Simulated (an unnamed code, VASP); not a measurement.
## BAs: VASP beside the unnamed code

Wanted: the spread between two codes on one cell, functional and k mesh. The cell is taken from a series of runs on this material, whose earlier steps may have relaxed, scaled, displaced or heated it; both programs get it as it stands.

Main program and level: unnamed code; plane waves, with VASP 6.6.1 beside it; r2SCAN.

## 1. Starting point

It takes space group F-43m (No. 216, cubic). Conventional cell: a = 4.777 Å, b = 4.777 Å, c = 4.777 Å, α = 90.00°, β = 90.00°, γ = 90.00°. Nearest to As lie 4 B at 2.07 Å. B has 4 As at 2.07 Å nearest. Farther neighbours are not listed.

## 2. The unnamed code: dielectric response, r2SCAN

The unnamed code runs on its default PAW (the set named soft_2) files.

The response to a field tests empty states and converges slowly with the mesh.

The input, input.yaml:

```yaml
crystal:
  lattice:
    - [0.0, 2.3885, 2.3885]
    - [2.3885, 0.0, 2.3885]
    - [2.3885, 2.3885, 0.0]
  atoms:
    - { symbol: As, position: [0.75, 0.75, 0.75] }
    - { symbol: B, position: [0.0, 0.0, 0.0] }
kpoints:
  mp_grid: { grid: [8, 8, 8] }
scf:
  occupations: { method: fixed }
hamiltonian:
  xc: r2scan
  pseudopotentials: { kind: paw }
dielectric: {}
```

The run is started by

```sh
$ dft run input.yaml --threads 4 --pin off --max-ram 8192MiB --backend cpu --events-out ev --progress --plain --runs-dir out
```

Numbers of over 12 decimals in the logs are rounded to 6 here.

Output:

```text
Engine: dft, aarch64-unknown-linux-gnu
Pseudopotentials: kind: paw
Pseudopotential: As, paw, valence charge 15, recommended cutoff 500 eV (meta_gga), As.paw
Pseudopotential: B, paw, valence charge 3, recommended cutoff 500 eV (meta_gga), B.paw
Functional definition: r2SCAN
  parameter k0 = 0.174
  parameter k1 = 0.065
  parameter a1 = 4.9479
  exchange = r2scan_x(k0 = k0, k1 = k1, a1 = a1)
  correlation = r2scan_c
Crystal: 2 atoms, lattice volume = 27.252 Å³
Basis set: ecut = 500 eV, 701 PW (Γ), exchange–correlation on 100×100×100 points (64 copies of the dense FFT grid, shifted against one another)
Bands: 13, of which v1, the nominal top of the filled ones, is band 9 counted from 1 (8 counted from 0)
Symmetry: 24 space group operations
k-points: 95 of 512 (irreducible under 4 space group operations, time reversal used)
Non-local potential: As, projectors of the file, l = 0: 2, l = 1: 2, l = 2: 3, l = 3: 1
Non-local potential: B, projectors of the file, l = 0: 2, l = 1: 2, l = 2: 1
PAW form: soft (Blöchl's): semilocal exchange-correlation on the pseudo side does not see the compensation charge
PAW frozen core: As, regenerated for the run's functional (the file was generated under x = pbe(κ = 0.804, μ = 0.219515), c = pbe(β = 0.066725))
PAW frozen core: B, regenerated for the run's functional (the file was generated under x = pbe(κ = 0.804, μ = 0.219515), c = pbe(β = 0.066725))
PAW one-centre angular grid: As, 590 points (default); XC on 160 Gauss nodes
PAW one-centre angular grid: B, 302 points (default); XC on 160 Gauss nodes
Initial density: superposition of atomic densities (neutral atoms: chi_scale 0, normalization atom), corrected by the library's trained network
Initial wavefunctions: pseudopotential atomic-orbital guess
Functional: x = r2scan, c = r2scan; τ floored in thin density (d = 2e-4 eV/Å³)
SCF iter   1: F=—  HF=-5021.314761 eV  |F-HF|=—  |Δ(HF+E_count)|=         —  Δρ=5.90e-3  dr2=1.04e-2  dr2_τ=9.55e-2  ethr=1.77e-3  ⟨swp⟩=4.2  Hψ=6123  notcnv=0  defer=129
preconditioner: auto → none  [insulator: Δε(μ)=1.351 eV  Ē_g=13.196 eV  n_scr=8 (ndim 8)  ℏωp=20.1 eV  f_vac=0.000  ε∞_Penn≈3.3]
SCF iter   2: F=—  HF=-5021.339219 eV  |F-HF|=—  |Δ(HF+E_count)|=   2.45e-2  Δρ=2.42e-3  dr2=8.53e-4  dr2_τ=1.14e-4  ethr=5.81e-5  ⟨swp⟩=2.1  Hψ=3068  notcnv=0  defer=175
SCF iter   3: F=—  HF=-5021.339303 eV  |F-HF|=—  |Δ(HF+E_count)|=   8.44e-5  Δρ=1.31e-3  dr2=2.09e-4  dr2_τ=3.19e-6  ethr=4.74e-6  ⟨swp⟩=3.0  Hψ=2287  notcnv=0  defer=179
SCF iter   4: F=—  HF=-5021.339366 eV  |F-HF|=—  |Δ(HF+E_count)|=   6.26e-5  Δρ=1.48e-4  dr2=2.81e-6  dr2_τ=1.19e-7  ethr=1.16e-6  ⟨swp⟩=1.9  Hψ=1377  notcnv=0  defer=165
SCF iter   5: F=—  HF=-5021.339366 eV  |F-HF|=—  |Δ(HF+E_count)|=   1.46e-7  Δρ=2.15e-5  dr2=5.59e-8  dr2_τ=2.17e-9  ethr=1.56e-8  ⟨swp⟩=2.3  Hψ=1510  notcnv=0  defer=18
SCF iter   6: F=—  HF=-5021.339366 eV  |F-HF|=—  |Δ(HF+E_count)|=   7.86e-8  Δρ=7.21e-6  dr2=9.78e-9  dr2_τ=3.10e-10  ethr=3.10e-10  ⟨swp⟩=2.0  Hψ=2096  notcnv=0
SCF iter   7: F=—  HF=-5021.339366 eV  |F-HF|=—  |Δ(HF+E_count)|=   3.63e-9  Δρ=1.21e-6  dr2=4.00e-10  dr2_τ=1.23e-11  ethr=5.44e-11  ⟨swp⟩=2.0  Hψ=1588  notcnv=0
SCF iter   8: F=-5021.339366 eV  HF=-5021.339366 eV  |F-HF|=0.00e0  |Δ(HF+E_count)|=  1.20e-10  Δρ=2.08e-7  dr2=1.25e-11  dr2_τ=5.69e-13  ethr=1.00e-12  ⟨swp⟩=3.8  Hψ=3819  notcnv=0
SCF 1 converged in 8 iterations: F = -5021.339366 eV  dr2 = 1.25e-11
  greatest PAW one-centre occupation: 0.999 electrons in one spin orbital (limit 2), on the As atom at site 0 (counted from 0), in its partial waves of l = 2
DFPT response loops at Γ: preconditioner auto → none (the input reference at scf.mixing.eps_inf says where Resta's filter doesn't serve); β = 0.50; Broyden in place of MSR1
── the response to a field inside a basis, on 8×8×8 k-points: an SCF that follows is theirs, and a resumed run solves both again ──
Bands: 10, of which v1, the nominal top of the filled ones, is band 9 counted from 1 (8 counted from 0)
k-points: 60 of 512 (irreducible under 6 space group operations, time reversal used)
Initial density: handed on by an earlier stage of this run
Initial wavefunctions: pseudopotential atomic-orbital guess (no wavefunctions were taken with the density)
Eigensolver: Dense (60 Hₖ)
SCF iter   1: F=—  HF=-5021.341257 eV  |F-HF|=—  |Δ(HF+E_count)|=         —  Δρ=1.22e-4  dr2=2.06e-6  dr2_τ=6.43e-7  ethr=1.00e-1
preconditioner: auto → none  [insulator: Δε(μ)=1.716 eV  Ē_g=10.312 eV  n_scr=8 (ndim 8)  ℏωp=20.1 eV  f_vac=0.001  ε∞_Penn≈4.8]
SCF iter   2: F=—  HF=-5021.341259 eV  |F-HF|=—  |Δ(HF+E_count)|=   2.00e-6  Δρ=6.36e-5  dr2=3.81e-7  dr2_τ=7.91e-8  ethr=1.15e-8
SCF iter   3: F=-5021.341260 eV  HF=-5021.341260 eV  |F-HF|=6.93e-8  |Δ(HF+E_count)|=   6.05e-7  Δρ=1.77e-5  dr2=3.56e-8  dr2_τ=3.16e-9  ethr=2.12e-9
SCF 1 converged in 3 iterations: F = -5021.341260 eV  dr2 = 3.56e-8
DFPT response loops at Γ: mixed as the last ones told, above
SCF converged after 8 iterations
Free energy (F): -5021.339366 eV
Harris-Foulkes:  -5021.339366 eV  (|F-HF|=0.00e0)
Internal energy: -5021.339366 eV  (E = F + TS)
E sigma→0 (E₀):  -5021.339366 eV
Fermi energy:    11.038712 eV
--- Per-component energies (eV) ---
  E_band       = -222.637420
  E_kinetic    = 151.617239
  E_local      = -1694.362731  (includes V_loc(G=0)·N_el)
  E_nonlocal   = -657.623757
  E_hartree    = 941.120825
  E_xc         = -105.677114
  E_vxc        = -125.652829  (∫ρ·V_xc dr)
  E_paw        = -1929.162974  (= ΣΔE_a)
  E_vpaw       = 214.892715  (= ΣTr[D̂ρ^β])
  E_aug_tail   = -0.000007  (compensation charges beyond the density's cutoff)
  E_vtau       = 6.250349  (kinetic-family band-sum trace: ∫τ·v_τ [+ j·A + Jᵃ·Aᵃ] dr)
  E_ewald      = -1725.774997
  E_core_change = -1.475850  (= ΣΔE_core)
  E_smearing   = -0.000000  (= −TS)
  E_closure    = 0.000000  (closes the sum)
  Σ components = -5021.339366   (vs F -5021.339366, Δ=0.00e0)
--- Band table (eV; the first three rows and the last of 95) ---
  k-point 0: bands = [... 5 lower, -5.1259, 11.0387, 11.0387, 11.0387, 14.4802, 14.4802, 14.4802, 16.1578]
  k-point 1: bands = [... 5 lower, -4.8565, 8.9669, 10.5706, 10.5706, 14.7011, 15.0983, 15.0983, 17.4654]
  k-point 2: bands = [... 5 lower, -4.0718, 5.8434, 9.8139, 9.8139, 14.3906, 15.9556, 15.9556, 19.5753]
  k-point 94: bands = [... 5 lower, -0.4965, 2.4330, 5.3017, 5.6026, 16.7401, 17.5022, 18.2368, 18.4510]
--- Dielectric response (ions clamped): 3 representative field directions + reference, inside a basis on a mesh of 512 k-points (Σ response iterations 15) ---
  ε∞ (high-frequency dielectric tensor):
        9.302145     0.000000    -0.000000
        0.000000     9.302145     0.000000
       -0.000000     0.000000     9.302145
  Born effective charges Z* (e; rows j = field, columns β = displacement):
    site 0:
         0.38463   -0.00000    0.00000
         0.00000    0.38463    0.00000
         0.00000    0.00000    0.38463
    site 1:
        -0.38463    0.00000   -0.00000
        -0.00000   -0.38463   -0.00000
        -0.00000   -0.00000   -0.38463
  Z* charge neutrality: 1.218e-5 e pre-enforcement
  solved inside a basis spanned on kpoints, on 8×8×8 k-points, its susceptibility summed on 12×12×12: ε∞ is read to err by 3.2e-2, Z* by 1.5e-2 e (field_mesh: kpoints solves on kpoints); Z* is corrected for what the basis lacks
```

Run time: 17 s. Hardware: 4 threads of Arm Neoverse V2, shared host; peak memory 0.61 GiB.

[end of part 1 of 2]

[Lines on the potential files, build, host, timing and source positions are cut from VASP's logs without a mark.]

[Logs are printed without paths, hosts, clocks, repeated set-up lines and the standing remarks that a program may print on its own settings, such as how far it seeks lower states.]

[Hosts, paths, dates, database ids (printed as entryN), source tags and the programs' standing remarks are cut or masked in the printed files.]

[VASP runs that did not converge can be left out without a line of their own.]
